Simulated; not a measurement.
Input and command of a calculation (plane waves; scalar-relativistic PAW potentials unless the input names others):

```yaml
crystal:
  lattice:
    - [0.0, 1.16698551, 0.9102487]
    - [1.16698551, 0.0, 0.9102487]
    - [1.16698551, 1.16698551, 0.0]
  atoms:
    - { symbol: Ti, position: [0.0, 0.0, 0.0] }
basis:
  ecutwfc: 500
kpoints:
  mp_grid: { grid: [22, 22, 22] }
hamiltonian:
  xc: r2scan
scf:
  occupations: { method: gaussian, width: 0.15 }
  max_iter: 60
output:
  forces: true
  eigenvalues: true
  stress: true
```

```bash
dft run input.yaml --threads 1 --pin off --max-ram 2560MiB --backend cpu --events-out ev --progress --plain --runs-dir out
```

Abridged log:
```
Basis set: ecut = 500 eV, 63 PW (Γ), exchange–correlation on 48×48×60 points (64 copies of the dense FFT grid, shifted against one another)
Bands: 10, of which v1, the nominal top of the filled ones, is band 6 counted from 1 (5 counted from 0)
Symmetry: 16 space group operations
k-points: 834 of 10648
SCF iter   1: F=—  HF=-2440.501027 eV  |F-HF|=—  |Δ(HF+E_count)|=         —  Δρ=7.28e-1  dr2=1.91e0  dr2_τ=5.74e0  ethr=1.77e-3  ⟨swp⟩=5.6  Hψ=51696  notcnv=0
SCF iter   2: F=—  HF=-2441.296384 eV  |F-HF|=—  |Δ(HF+E_count)|=   7.95e-1  Δρ=3.60e-1  dr2=4.68e-1  dr2_τ=8.05e-2  ethr=1.77e-3  ⟨swp⟩=2.8  Hψ=22460  notcnv=0  defer=80
SCF iter   3: F=—  HF=-2441.604620 eV  |F-HF|=—  |Δ(HF+E_count)|=   3.08e-1  Δρ=7.06e-3  dr2=2.27e-4  dr2_τ=7.13e-4  ethr=1.77e-3  ⟨swp⟩=3.4  Hψ=15980  notcnv=0  defer=80
SCF iter   4: F=—  HF=-2441.604814 eV  |F-HF|=—  |Δ(HF+E_count)|=   1.94e-4  Δρ=1.16e-3  dr2=4.18e-6  dr2_τ=1.12e-5  ethr=1.89e-6  ⟨swp⟩=2.3  Hψ=13987  notcnv=0  defer=80
SCF iter   5: F=—  HF=-2441.604825 eV  |F-HF|=—  |Δ(HF+E_count)|=   1.15e-5  Δρ=2.68e-4  dr2=3.29e-7  dr2_τ=4.98e-8  ethr=3.49e-8  ⟨swp⟩=2.5  Hψ=13736  notcnv=0  defer=80
SCF iter   6: F=-2441.604825 eV  HF=-2441.604825 eV  |F-HF|=2.10e-10  |Δ(HF+E_count)|=   2.93e-7  Δρ=5.56e-6  dr2=1.11e-10  dr2_τ=3.35e-10  ethr=8.33e-10  ⟨swp⟩=6.8  Hψ=45216  notcnv=0
SCF 1 converged in 6 iterations: F = -2441.604825 eV  dr2 = 1.11e-10
SCF converged after 6 iterations
Free energy (F): -2441.604825 eV
Harris-Foulkes:  -2441.604825 eV  (|F-HF|=2.10e-10)
Internal energy: -2441.602024 eV  (E = F + TS)
E sigma→0 (E₀):  -2441.603425 eV
Entropy (-TS):   -0.002801 eV (-2.801 meV/atom)
Fermi energy:    88.703320 eV
--- Forces (eV/Å), atoms counted from 1 ---
  atom   1  Ti     0.00000000     0.00000000     0.00000000
--- Stress (GPa, compression-positive) ---
     8335.483969       0.000000       0.000000
        0.000000    8335.483969       0.000000
        0.000000       0.000000    8079.653155
  P = ⅓ Tr σ = 8250.2070 GPa (82502.070 kbar)
```

Task: The run was meant for a cell not far from equilibrium. What is wrong with this input?

Result: The fault is a lattice far too small (lattice vectors times 0.529). Setting it back cures it. The run converged all the same, with an energy at zero smearing 62.6 eV/atom above the reference's, pressure 8250.21 GPa, largest force 0.000 eV/Å, no gap on the mesh, so convergence alone doesn't show that an input is right. A reference run of the cell with lattice vectors 0.0000 2.2053 1.7201; 2.2053 0.0000 1.7201; 2.2053 2.2053 0.0000 Å and the atoms in their places converged with pressure 3.65 GPa, largest force 0.000 eV/Å, no gap on the mesh.

Time: 5.7 s on 1 thread of Arm Neoverse V2, with other jobs on the host, peak memory 0.32 GiB.